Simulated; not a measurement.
The system is CrPdO2.

```xyz
4
Lattice="1.4721 0.8499 6.0194 -1.4721 0.8499 6.0194 0.0000 -1.6998 6.0194" Properties=species:S:1:pos:R:3 pbc="T T T"
Pd    0.0000    0.0000    0.0000
Cr    0.0000    0.0000    9.0291
O     0.0000    0.0000    2.0103
O     0.0000    0.0000   16.0478
```

The cell is a database's computed one.

* Program: an electronic-structure code
* Task: relaxation of cell and atoms
* Functional: BLYP
* Potentials or basis: built-in PAW
* Cutoff: 420 eV (not typed: the program's choice for these potentials)
* k mesh: 10 × 10 × 10
* Occupations: fermi-dirac, width 0.05 eV
* Spin: collinear spin, ferromagnetic start
* Starting moments: [0.0, 3.0, 0.0, 0.0] μB

At the start: volume 11.30 Å³/atom.

Task: How do energy, volume and symmetry change on relaxing?

Result: It ends after 8 steps and the volume is 12.02 Å³/atom (+6.4 %); space group R-3m (No. 166, to 0.05 Å); moment 2.81 μB per cell.

The path:
| step | energy change (eV) | largest force (eV/Å) | volume (Å³) |
| --- | --- | --- | --- |
| 1 | 0.0000 | 0.1565 | 45.18 |
| 2 | -0.0755 | 0.0683 | 47.26 |
| 3 | -0.0798 | 0.0215 | 47.85 |
| 4 | -0.0797 | 0.0015 | 47.92 |
| 5 | -0.0968 | 0.0001 | 47.92 |
| 6 | -0.0964 | 0.0030 | 48.08 |
| 7 | -0.0964 | 0.0002 | 48.10 |
| 8 | -0.0973 | 0.0002 | 48.10 |

Final structure:
```
CELL_PARAMETERS angstrom
1.50777 0.87051 6.10757
-1.50777 0.87051 6.10757
0.00000 -1.74103 6.10757
ATOMIC_POSITIONS crystal
Pd 0.00000 0.00000 0.00000
Cr 0.50000 0.50000 0.50000
O 0.11242 0.11242 0.11242
O 0.88758 0.88758 0.88758
```

Caveat: the plane-wave basis is chosen anew once the cell has moved, so the energies of steps on either side of that aren't comparable; the pressure holds a Pulay correction of +0.7 GPa for the finite cutoff; a cell with one magnetic atom can't hold antiferromagnetic order, which such compounds often take; the PAW data sets come from PBE, with cores solved anew for the run's functional, which leaves a small shift of forces and pressure.

Cost: the BLYP cell relaxation behind this (4 atoms in its input) took 35 s of wall time on 2 threads of Intel Xeon 6975P-C (Granite Rapids), with a peak memory of 0.59 GiB. Command: `dft run input.yaml --threads 2 --pin off --max-ram 5632MiB --backend cpu --events-out ev --progress --plain --runs-dir out`. The host was shared, and the program was a development build.
